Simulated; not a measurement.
## Equilibrium volume of ZrIr by functional

Space group Pm-3m (No. 221). a = 3.318 Å, b = 3.318 Å, c = 3.318 Å, α = 90.00°, β = 90.00°, γ = 90.00°
| atom | site | symmetry | x | y | z |
| --- | --- | --- | --- | --- | --- |
| Zr | 1b | m-3m | 0.5000 | 0.5000 | 0.5000 |
| Ir | 1a | m-3m | 0.0000 | 0.0000 | 0.0000 |

The runs use the primitive cell with vectors (3.318, 0.000, 0.000), (0.000, 3.318, 0.000), (0.000, 0.000, 3.318) Å, to which the k mesh refers.

It takes space group Pm-3m (No. 221, cubic). The conventional cell has a = 3.318 Å, b = 3.318 Å, c = 3.318 Å, α = 90.00°, β = 90.00°, γ = 90.00°. Zr (site symmetry m-3m) is surrounded by 8 Ir at 2.87 Å. Ir (site symmetry m-3m) has 8 Zr at 2.87 Å as nearest neighbours.

The cell is COD entry 1523583, as deposited and not checked against the literature; nothing was relaxed.

Spin polarisation is left out, and whether a magnetic state lies lower isn't shown here.

No spin–orbit coupling, which matters for the heavy atoms here.

All-electron LAPW, scalar-relativistic.

The runs use a Γ-centred 12×12×12 k mesh, Fermi–Dirac smearing of 0.03 eV, basis error target 0.5 meV/atom, no spin polarisation.

With PBE, a Birch–Murnaghan fit over five volumes gives V0 = 18.04 Å³/atom, B0 = 189.9 GPa and B0′ = 4.29. At the listed cell (18.26 Å³/atom) the functionals give these pressures:

| functional | P (GPa) |
| --- | --- |
| PBE | -2.28 |
| LDA | -12.59 |
| PBEsol | -8.72 |
| r²SCAN | -4.54 |

**Question.** Taking the stiffness at this cell, B = B0 + B0′P = 180.1 GPa, to hold for all functionals, estimate each one's zero-pressure volume for this shape.

**Answer.** Murnaghan's form from the cell, V0 = V (1 − B0′P/B)^(−1/B0′), gives LDA 17.18, PBEsol 17.48, r²SCAN 17.83 Å³/atom, against 18.04 for PBE; in length, LDA -1.6 %, PBEsol -1.1 %, r²SCAN -0.4 % from PBE. Each functional's own stiffness differs, by 20 to 30 % at times, and the shifts of volume are uncertain by as much.

**Question.** A second LDA run at V/V(cell) = 0.96 gives -5.32 GPa. Use both LDA points to improve its estimate.

**Answer.** The mean modulus over that step is −ΔP/Δln V = 178 GPa. A Murnaghan curve with the same B0′ through both points has B0 = 217 GPa and V0 = 17.09 Å³/atom, which replaces the first estimate of 17.18.

Cost: 9 timed runs behind this (inputs of 2 atoms) took 31 to 83 s of wall time each (median 65 s), on one thread (processor not recorded). The program was a development build.
